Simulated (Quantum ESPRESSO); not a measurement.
Here is a Quantum ESPRESSO 7.5 calculation.

The input pw.in:

```
&CONTROL
  calculation = 'scf'
  prefix = 'pwscf'
  outdir = './tmp'
  pseudo_dir = './pseudo'
  tprnfor = .true.
  tstress = .true.
  disk_io = 'low'
/
&SYSTEM
  ibrav = 0
  celldm(1) = 8
  nat = 4
  ntyp = 2
  ecutwfc = 88
  nbnd = 48
  input_dft = 'r2scan'
  occupations = 'smearing'
  smearing = 'fd'
  degauss = 0.00367493
  nosym = .true.
/
&ELECTRONS
  conv_thr = 1d-08
  electron_maxstep = 120
  mixing_beta = 0.5
/
ATOMIC_SPECIES
I    126.9045 I_ONCV_PBE-1.2.upf
Cu    63.5460 Cu_ONCV_PBE-1.2.upf
CELL_PARAMETERS alat
  1.0180899496421   0.0000000000000   0.0000000000000
 -0.5090449748211   0.8816917597251   0.0000000000000
  0.0000000000000   0.0000000000000   1.6747697779496
ATOMIC_POSITIONS crystal
I      0.6666666667    0.3333333333    0.8850000000
I      0.3333333333    0.6666666667    0.3850000000
Cu     0.6666666667    0.3333333333    0.5000000000
Cu     0.3333333333    0.6666666667    0.0000000000
K_POINTS automatic
6 6 3 0 0 0
```

The input bands.in:

```
&CONTROL
  calculation = 'bands'
  prefix = 'pwscf'
  outdir = './tmp'
  pseudo_dir = './pseudo'
  disk_io = 'low'
  verbosity = 'high'
/
&SYSTEM
  ibrav = 0
  celldm(1) = 8
  nat = 4
  ntyp = 2
  ecutwfc = 88
  nbnd = 48
  input_dft = 'r2scan'
  occupations = 'smearing'
  smearing = 'fd'
  degauss = 0.00367493
  nosym = .true.
/
&ELECTRONS
  conv_thr = 1d-08
  electron_maxstep = 120
  mixing_beta = 0.5
  diago_full_acc = .true.
  startingwfc = 'random'
/
ATOMIC_SPECIES
I    126.9045 I_ONCV_PBE-1.2.upf
Cu    63.5460 Cu_ONCV_PBE-1.2.upf
CELL_PARAMETERS alat
  1.0180899496421   0.0000000000000   0.0000000000000
 -0.5090449748211   0.8816917597251   0.0000000000000
  0.0000000000000   0.0000000000000   1.6747697779496
ATOMIC_POSITIONS crystal
I      0.6666666667    0.3333333333    0.8850000000
I      0.3333333333    0.6666666667    0.3850000000
Cu     0.6666666667    0.3333333333    0.5000000000
Cu     0.3333333333    0.6666666667    0.0000000000
K_POINTS crystal
60
 0.0000000000  0.0000000000  0.0000000000 1
 0.0625000000  0.0000000000  0.0000000000 1
 0.1250000000  0.0000000000  0.0000000000 1
 0.1875000000  0.0000000000  0.0000000000 1
 0.2500000000  0.0000000000  0.0000000000 1
 0.3125000000  0.0000000000  0.0000000000 1
 0.3750000000  0.0000000000  0.0000000000 1
 0.4375000000  0.0000000000  0.0000000000 1
 0.5000000000  0.0000000000  0.0000000000 1
 0.4583333333  0.0833333333  0.0000000000 1
 0.4166666667  0.1666666667  0.0000000000 1
 0.3750000000  0.2500000000  0.0000000000 1
 0.3333333333  0.3333333333  0.0000000000 1
 0.2962962963  0.2962962963  0.0000000000 1
 0.2592592593  0.2592592593  0.0000000000 1
 0.2222222222  0.2222222222  0.0000000000 1
 0.1851851852  0.1851851852  0.0000000000 1
 0.1481481481  0.1481481481  0.0000000000 1
 0.1111111111  0.1111111111  0.0000000000 1
 0.0740740741  0.0740740741  0.0000000000 1
 0.0370370370  0.0370370370  0.0000000000 1
 0.0000000000  0.0000000000  0.0000000000 1
 0.0000000000  0.0000000000  0.1250000000 1
 0.0000000000  0.0000000000  0.2500000000 1
 0.0000000000  0.0000000000  0.3750000000 1
 0.0000000000  0.0000000000  0.5000000000 1
 0.0625000000  0.0000000000  0.5000000000 1
 0.1250000000  0.0000000000  0.5000000000 1
 0.1875000000  0.0000000000  0.5000000000 1
 0.2500000000  0.0000000000  0.5000000000 1
 0.3125000000  0.0000000000  0.5000000000 1
 0.3750000000  0.0000000000  0.5000000000 1
 0.4375000000  0.0000000000  0.5000000000 1
 0.5000000000  0.0000000000  0.5000000000 1
 0.4666666667  0.0666666667  0.5000000000 1
 0.4333333333  0.1333333333  0.5000000000 1
 0.4000000000  0.2000000000  0.5000000000 1
 0.3666666667  0.2666666667  0.5000000000 1
 0.3333333333  0.3333333333  0.5000000000 1
 0.3030303030  0.3030303030  0.5000000000 1
 0.2727272727  0.2727272727  0.5000000000 1
 0.2424242424  0.2424242424  0.5000000000 1
 0.2121212121  0.2121212121  0.5000000000 1
 0.1818181818  0.1818181818  0.5000000000 1
 0.1515151515  0.1515151515  0.5000000000 1
 0.1212121212  0.1212121212  0.5000000000 1
 0.0909090909  0.0909090909  0.5000000000 1
 0.0606060606  0.0606060606  0.5000000000 1
 0.0303030303  0.0303030303  0.5000000000 1
 0.0000000000  0.0000000000  0.5000000000 1
 0.5000000000  0.0000000000  0.5000000000 1
 0.5000000000  0.0000000000  0.3750000000 1
 0.5000000000  0.0000000000  0.2500000000 1
 0.5000000000  0.0000000000  0.1250000000 1
 0.5000000000  0.0000000000  0.0000000000 1
 0.3333333333  0.3333333333  0.0000000000 1
 0.3333333333  0.3333333333  0.1250000000 1
 0.3333333333  0.3333333333  0.2500000000 1
 0.3333333333  0.3333333333  0.3750000000 1
 0.3333333333  0.3333333333  0.5000000000 1
```

Potentials or basis: SG15 PBE 1.2.

The run is started by

```console
$ OMP_NUM_THREADS=1 mpirun -n 2 pw.x -nk 2 -in pw.in > pw.out
$ OMP_NUM_THREADS=1 mpirun -n 2 pw.x -nk 2 -in bands.in > bands.out
```

Question: Estimate the band gap on the k mesh.

Answer: 1.61 eV, direct.

Question: Estimate the pressure.

Answer: -1.0 GPa.

Question: Predict the band gap along the path.

Answer: 1.61 eV, direct.

Stress tensor (GPa, compression positive):
```
-0.70  0.00  0.00
 0.00 -0.70  0.00
 0.00  0.00 -1.68
```

Caveat: the potentials were made for another functional, which shifts forces and pressure; spin-orbit coupling is left out, which moves the levels of the heavy elements. r2SCAN opens gaps a little over a GGA but as a rule still falls short of measured ones.

The r2SCAN band structure behind this (4 atoms in its input) took 21 min on 2 MPI ranks of AMD EPYC 7R43 (Zen 3). The host was shared with other jobs, which can slow a run.
